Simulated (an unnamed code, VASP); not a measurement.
# InAs in two plane-wave programs

Wanted: the spread between two codes on one cell, functional and k mesh. The structure shown is the start of the unnamed-code relaxation below; VASP solves that cell, so the two are compared at the walk's first step.

Calculated with the unnamed code; plane waves, with VASP 6.6.1 beside it; r2SCAN.

## Step 1: The starting structure

Symmetry: R3m, No. 160, trigonal system. Conventional cell: a = 4.147 Å, b = 4.147 Å, c = 10.773 Å, α = 90.00°, β = 90.00°, γ = 120.00°. As has 4 In at 2.58 to 2.63 Å nearest. Nearest to In lie 4 As at 2.58 to 2.63 Å. Farther neighbours are not listed.

## Step 2: unnamed code: relaxation, r2SCAN

The unnamed code runs on its PAW soft_1 files.

The two programs are compared at the cell with which this relaxation starts, whose forces are those of its first step.

input.yaml

```yaml
crystal:
  lattice:
    - [0.11856946, 3.050608675, 3.050608675]
    - [3.050608675, 0.11856946, 3.050608675]
    - [3.050608675, 3.050608675, 0.11856946]
  atoms:
    - { symbol: As, position: [0.7527305406, 0.7527305406, 0.7527305406] }
    - { symbol: In, position: [-0.0027305406, -0.0027305406, -0.0027305406] }
  conventional_axes: [[-1, 1, 0], [0, -1, 1], [1, 1, 1]]
kpoints:
  mp_grid: { grid: [12, 12, 12], shift: [0.5, 0.5, 0.5] }
hamiltonian:
  xc: r2scan
  pseudopotentials: { kind: paw, paw: { folder: soft_1 } }
scf:
  occupations: { method: gaussian, width: 0.01 }
output:
  forces: true
  stress: true
  eigenvalues: true
relax:
  adjacent_minimum: "off"
  f_tol: 0.001
  max_steps: 60
  cell: { stress_tol: 0.01, fix: [a, b, angles] }
```

Run with:

```sh
dft run input.yaml --threads 4 --pin off --max-ram 10240MiB --backend cpu --events-out ev --progress --plain --runs-dir out
```

Numbers of over 12 decimals in the logs are rounded to 6 here.

The log of the run:

```text
Engine: dft, aarch64-unknown-linux-gnu
Pseudopotentials: kind: paw
Pseudopotential: As, paw, valence charge 15, recommended cutoff 500 eV (meta_gga), soft_1/As.paw
Pseudopotential: In, paw, valence charge 13, recommended cutoff 500 eV (meta_gga), soft_1/In.paw
Functional definition: r2SCAN
  parameter k0 = 0.174
  parameter k1 = 0.065
  parameter a1 = 4.9479
  exchange = r2scan_x(k0 = k0, k1 = k1, a1 = a1)
  correlation = r2scan_c
Crystal: 2 atoms, lattice volume = 53.471 Å³
Basis set: ecut = 500 eV, 1333 PW (Γ), exchange–correlation on 128×128×128 points (64 copies of the dense FFT grid, shifted against one another)
Bands: 18, of which v1, the nominal top of the filled ones, is band 14 counted from 1 (13 counted from 0)
Symmetry: 6 space group operations
Space group: R3m (ITA 160), of the structure as read, at distance tolerance 3.8e-5 Å
k-points: 182 of 1728 (time reversal used)
Non-local potential: As, projectors of the file, l = 0: 2, l = 1: 2, l = 2: 3, l = 3: 1
Non-local potential: In, projectors of the file, l = 0: 2, l = 1: 2, l = 2: 2, l = 3: 1
PAW form: soft (Blöchl's): semilocal exchange-correlation on the pseudo side does not see the compensation charge
PAW frozen core: As, regenerated for the run's functional (the file was generated under x = pbe(κ = 0.804, μ = 0.219515), c = pbe(β = 0.066725))
PAW frozen core: In, regenerated for the run's functional (the file was generated under x = pbe(κ = 0.804, μ = 0.219515), c = pbe(β = 0.066725))
PAW one-centre angular grid: As, 590 points (default); XC on 160 Gauss nodes
PAW one-centre angular grid: In, 590 points (default); XC on 160 Gauss nodes
Initial density: superposition of atomic densities (chi_scale 0.1, normalization cell, long waves kept (reshape's long-wave potential 0.00 eV rms))
Initial wavefunctions: pseudopotential atomic-orbital guess
Functional: x = r2scan, c = r2scan; τ floored in thin density (d = 2e-4 eV/Å³)
iter 1 solved again at ethr=1.76e-3 eV; its pass at ethr=3.10e-3 eV (dr2=4.94e-1 eV) is discarded
SCF iter   1: F=—  HF=-10477.165610 eV  |F-HF|=—  |Δ(HF+E_count)|=         —  Δρ=3.37e-2  dr2=4.98e-1  dr2_τ=1.37e-2  ethr=1.76e-3  ⟨swp⟩=1.0  Hψ=21528  notcnv=0
preconditioner: auto → none  [insulator: Δε(μ)=0.599 eV  Ē_g=15.728 eV  σ=0.010 eV  W_gap=1.00  n_scr=14 (ndim 8)  ℏωp=21.5 eV  f_vac=0.004  D(μ)=0.00/eV (n_scr^D=0)  ε∞_Penn≈2.9]
SCF iter   2: F=—  HF=-10477.166241 eV  |F-HF|=—  |Δ(HF+E_count)|=   6.31e-4  Δρ=1.58e-2  dr2=8.76e-2  dr2_τ=1.18e-3  ethr=1.76e-3  ⟨swp⟩=2.0  Hψ=4412  notcnv=0
SCF iter   3: F=—  HF=-10477.175958 eV  |F-HF|=—  |Δ(HF+E_count)|=   9.72e-3  Δρ=2.79e-3  dr2=6.14e-3  dr2_τ=2.03e-4  ethr=3.13e-4  ⟨swp⟩=2.1  Hψ=6645  notcnv=0
SCF iter   4: F=—  HF=-10477.172985 eV  |F-HF|=—  |Δ(HF+E_count)|=   2.97e-3  Δρ=8.38e-4  dr2=2.25e-4  dr2_τ=7.10e-6  ethr=2.19e-5  ⟨swp⟩=3.0  Hψ=7273  notcnv=0
SCF iter   5: F=—  HF=-10477.173019 eV  |F-HF|=—  |Δ(HF+E_count)|=   3.43e-5  Δρ=2.36e-4  dr2=1.09e-5  dr2_τ=5.36e-7  ethr=8.03e-7  ⟨swp⟩=2.0  Hψ=5629  notcnv=0
SCF iter   6: F=—  HF=-10477.173026 eV  |F-HF|=—  |Δ(HF+E_count)|=   6.52e-6  Δρ=8.15e-5  dr2=1.23e-6  dr2_τ=4.37e-8  ethr=3.89e-8  ⟨swp⟩=2.0  Hψ=5822  notcnv=0
SCF iter   7: F=-10477.173027 eV  HF=-10477.173027 eV  |F-HF|=7.65e-9  |Δ(HF+E_count)|=   8.06e-7  Δρ=4.85e-6  dr2=1.41e-8  dr2_τ=1.47e-9  ethr=3.57e-10  ⟨swp⟩=3.1  Hψ=14151  notcnv=0
SCF 1 converged in 7 iterations: F = -10477.173027 eV  dr2 = 1.41e-8
  greatest PAW one-centre occupation: 0.999 electrons in one spin orbital (limit 2), on the As atom at site 0 (counted from 0), in its partial waves of l = 2
relax step   1: F+E_penalty+E_count = -10477.17302678 eV  Δ(F+E_penalty+E_count) = +0.000e0 eV  max|allowed force component| = 7.347e-2 eV/Å  Δτ_max = 0.0000 Å  P = +4.251 GPa  Ω = 53.471 Å³  fix = [a, b, alpha, beta, gamma]  reactions: a +6.132, b +6.132 GPa  (7 SCF iters, dr2 threshold 1.00e-7 eV, accepted)
[...]
relax step   2: F+E_penalty+E_count = -10477.17460498 eV  Δ(F+E_penalty+E_count) = -1.578e-3 eV  max|allowed force component| = 3.112e-2 eV/Å  Δτ_max = 0.0150 Å  P = +3.489 GPa  Ω = 53.932 Å³  energy of the carried Pulay correction = -3.171e-5 eV  fix = [a, b, alpha, beta, gamma]  reactions: a +5.310, b +5.310 GPa  (6 SCF iters, dr2 threshold 2.00e-7 eV, accepted)
[...]
relax step   3: F+E_penalty+E_count = -10477.17490081 eV  Δ(F+E_penalty+E_count) = -2.958e-4 eV  max|allowed force component| = 7.095e-4 eV/Å  Δτ_max = 0.0043 Å  P = +3.693 GPa  Ω = 53.810 Å³  energy of the carried Pulay correction = -2.331e-5 eV  fix = [a, b, alpha, beta, gamma]  reactions: a +5.538, b +5.538 GPa  (5 SCF iters, dr2 threshold 6.05e-8 eV, accepted)
[...]
relax step   4: F+E_penalty+E_count = -10477.17492531 eV  Δ(F+E_penalty+E_count) = -2.451e-5 eV  max|allowed force component| = 6.864e-4 eV/Å  Δτ_max = 0.0000 Å  P = +3.693 GPa  Ω = 53.810 Å³  fix = [a, b, alpha, beta, gamma]  reactions: a +5.538, b +5.538 GPa  stress off target by 2.90e-3 GPa on what of the cell is left free  SCF on the basis re-selected at this cell (its energy is not comparable with the rows above)  (6 SCF iters)
basis re-selected at this cell: Δ(F+E_penalty+E_count) = -2.451e-5 eV, ΔP = +0.000 GPa vs the last step (what re-selecting the basis moved, of the pressure what is left beyond the Pulay correction that the steps carried, after the strain that the cell walked since its last selection, with what the two solves' SCF thresholds leave and, on support functions, any second-order correction that the steps lacked; it is no m [...]
SCF converged after 6 iterations
Free energy (F): -10477.174925 eV
Harris-Foulkes:  -10477.174925 eV  (|F-HF|=9.09e-12)
Internal energy: -10477.174925 eV  (E = F + TS)
E sigma→0 (E₀):  -10477.174925 eV
Fermi energy:    8.230818 eV
--- Per-component energies (eV) ---
  E_band       = -326.549102
  E_kinetic    = 317.620776
  E_local      = -3440.733974  (includes V_loc(G=0)·N_el)
  E_nonlocal   = -65.645850
  E_hartree    = 1718.544563
  E_xc         = -198.144929
  E_vxc        = -173.590301  (∫ρ·V_xc dr)
  E_paw        = -6260.979857  (= ΣΔE_a)
  E_vpaw       = -411.945210  (= ΣTr[D̂ρ^β])
  E_aug_tail   = -0.000046  (compensation charges beyond the density's cutoff)
  E_vtau       = 10.656365  (kinetic-family band-sum trace: ∫τ·v_τ [+ j·A + Jᵃ·Aᵃ] dr)
  E_ewald      = -2547.343764
  E_core_change = -0.491845  (= ΣΔE_core)
  E_smearing   = -0.000000  (= −TS)
  E_closure    = -0.000000  (closes the sum)
  Σ components = -10477.174925   (vs F -10477.174925, Δ=0.00e0)
--- Forces (eV/Å), atoms counted from 1 ---
  atom   1  As     0.00068637     0.00068637     0.00068637
  atom   2  In    -0.00068652    -0.00068652    -0.00068652
  max |Σ_I F_I| component: 1.52e-7 eV/Å
--- Stress (GPa, compression-positive) ---
        3.692887      -1.844993      -1.844993
       -1.844993       3.692887      -1.844993
       -1.844993      -1.844993       3.692887
  P = ⅓ Tr σ = 3.6929 GPa (36.929 kbar)
--- Band table (eV; the first three rows and the last of 182) ---
  k-point 0: bands = [... 10 lower, -4.6436, 6.9935, 7.9682, 7.9682, 8.4933, 11.8212, 12.3853, 12.3853]
  k-point 1: bands = [... 10 lower, -4.5369, 6.2979, 7.3951, 7.9041, 9.2218, 12.0405, 12.4675, 12.5081]
  k-point 2: bands = [... 10 lower, -4.2759, 5.1709, 6.9160, 7.6703, 9.5744, 12.5512, 12.7110, 12.8705]
  k-point 181: bands = [... 10 lower, -3.1922, 1.6609, 6.5065, 6.9540, 10.3230, 12.9707, 13.4356, 15.3753]
--- Relaxed structure (3 steps of the walk, 3 accepted, 1 SCFs on fresh bases) ---
  F+E_penalty+E_count = -10477.17492531 eV   max|allowed force component| = 6.864e-4 eV/Å   (the final SCF, on the basis selected at the relaxed cell)
  cell:  # Å, volume = 53.8095 Å³
    - [0.131710, 3.063749, 3.063749]
    - [3.063749, 0.131710, 3.063749]
    - [3.063749, 3.063749, 0.131710]
  atoms:
    - { symbol: As, position: [0.753718, 0.753718, 0.753718] }
    - { symbol: In, position: [-0.00371848, -0.00371848, -0.00371848] }
```

The job ended after 42 s (4 threads of Arm Neoverse V2, shared host; peak memory 0.69 GiB).

In the SCF lines HF is the Harris–Foulkes energy and dr2 the Hartree energy of the density residual, in eV; the loop may stop once dr2 is under the threshold and the program's other checks hold. Hψ counts applications of the Hamiltonian.

(Continued in part 2 of 3.)

[Lines on the potential files, build, host, timing and source positions are cut from VASP's logs without a mark.]

[Logs are printed without paths, hosts, clocks, repeated set-up lines and the standing remarks that a program may print on its own settings, such as how far it seeks lower states.]

[Hosts, paths, dates, database ids (printed as entryN), source tags and the programs' standing remarks are cut or masked in the printed files.]

[VASP runs that did not converge can be left out without a line of their own.]
